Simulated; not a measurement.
## ScAs: frozen-core PAW against all-electron methods

```
Sc As
1.0
     0.00000    2.74350    2.74350
     2.74350    0.00000    2.74350
     2.74350    2.74350    0.00000
Sc As
1 1
Direct
  0.00000 0.00000 0.00000
  0.50000 0.50000 0.50000
```

Atom numbers follow the list: Sc1, As2.

The cell comes from COD entry 9008711, which wasn't checked; take it as a given geometry. It differs from other determinations.

All numbers are computed: DFT, LDA, PAW with the program's default frozen-core files, scalar-relativistic; DFT, LDA, all-electron LAPW, scalar-relativistic.

For PAW: a Γ-centred 10×10×10 k mesh, Fermi–Dirac smearing of 0.03 eV, cutoff 420 eV, no spin polarisation; the PAW files were made with PBE, and the program remakes their frozen cores for this functional. LAPW targets a basis error of 0.5 meV/atom. The runs share mesh, smearing and spin set-up. Plane-wave (PAW) pressures include the program's estimate of the Pulay term.

Stress and pressure are positive in compression.

Levels count from the Fermi level.

PAW results:

```tsv
quantity	PAW
pressure (GPa)	-6.31
highest filled level at X (eV)	-0.603
lowest empty level at X (eV)	1.986
highest filled level at L (eV)	-1.970
lowest empty level at L (eV)	2.346
highest filled level at W (eV)	-2.463
lowest empty level at W (eV)	2.076
```

Question: What does all-electron LAPW give for the same quantities?

Answer: 
```tsv
quantity	LAPW
pressure (GPa)	-6.31
highest filled level at X (eV)	-0.603
lowest empty level at X (eV)	1.986
highest filled level at L (eV)	-1.970
lowest empty level at L (eV)	2.347
highest filled level at W (eV)	-2.463
lowest empty level at W (eV)	2.077
```

Of two timed runs behind this (inputs of 2 atoms), the shorter took 15 s of wall time and the longer 23 s, on one thread of Arm Neoverse V2. Launch command: `dft run input.yaml --threads 1 --pin off --max-ram 3072MiB --backend cpu --events-out ev --progress --plain --runs-dir out`. The hosts were shared with other jobs. The program was a development build.
